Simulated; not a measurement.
The bulk modulus of ZrO₂ from a series of volumes

Reference cell: a refined structure from the COD, ions relaxed with PBE at fixed cell.

Space group P2_1/c (No. 14); a = 5.1420, b = 5.2087, c = 5.3099 Å, β = 99.17°.

| site | Wyckoff | site symmetry | x | y | z |
| --- | --- | --- | --- | --- | --- |
| Zr | 4e | 1 | 0.2768 | 0.0423 | 0.2098 |
| O5 | 4e | 1 | 0.0719 | 0.3389 | 0.3392 |
| O9 | 4e | 1 | 0.4479 | 0.7581 | 0.4795 |

One atom of each set is listed.

All values are calculated (DFT, PBE, plane waves and PAW, scalar-relativistic, 420 eV cutoff, Γ-centred 6×6×6 k-points, Fermi–Dirac smearing 0.02 eV), not measured.

The cell is scaled uniformly, and the ions relax again at each size.

| V/V₀ | pressure (GPa) | gap on the k-mesh (eV) |
| --- | --- | --- |
| 0.94 | 17.4 | 3.98 |
| 0.96 | 13.0 | 3.84 |
| 0.98 | ? | ? |
| 1.00 | 5.0 | 3.66 |
| 1.02 | 1.1 | 3.64 |
| 1.04 | -2.5 | 3.66 |
| 1.06 | -5.7 | 3.67 |

(1) Estimate the row at V/V₀ = 0.98, the equilibrium volume and the bulk modulus.

## Answers

(1) pressure (GPa): 8.9; gap on the k-mesh (eV): 3.72. Worked: a parabola in ln(V/V₀) through the other 6 rows gives 8.8 GPa there. It crosses zero pressure at V/V₀ = 1.026, the equilibrium volume of this functional, where the bulk modulus is B = −dP/d ln V = 184 GPa. The shape of the cell is held, so in this non-cubic crystal both values are those of uniform scaling, and B is an upper bound to the hydrostatic one. The gap doesn't follow a straight line in the volume: it is largest at V/V₀ = 0.94 (3.98 eV) and smallest at 1.02 (3.64 eV).

PBE gaps are too small, by a third to a half in many semiconductors; their changes with volume are better.

Cost: 7 timed runs behind this (inputs of 12 atoms) needed 30 to 52 s of wall time each (median 37 s), on 4 threads of Arm Neoverse V2. Launch command: `dft run input.yaml --threads 4 --pin off --max-ram 8192MiB --backend cpu --events-out ev --progress --plain --runs-dir out`. The hosts were shared, so the times are rough. The program was a development build.
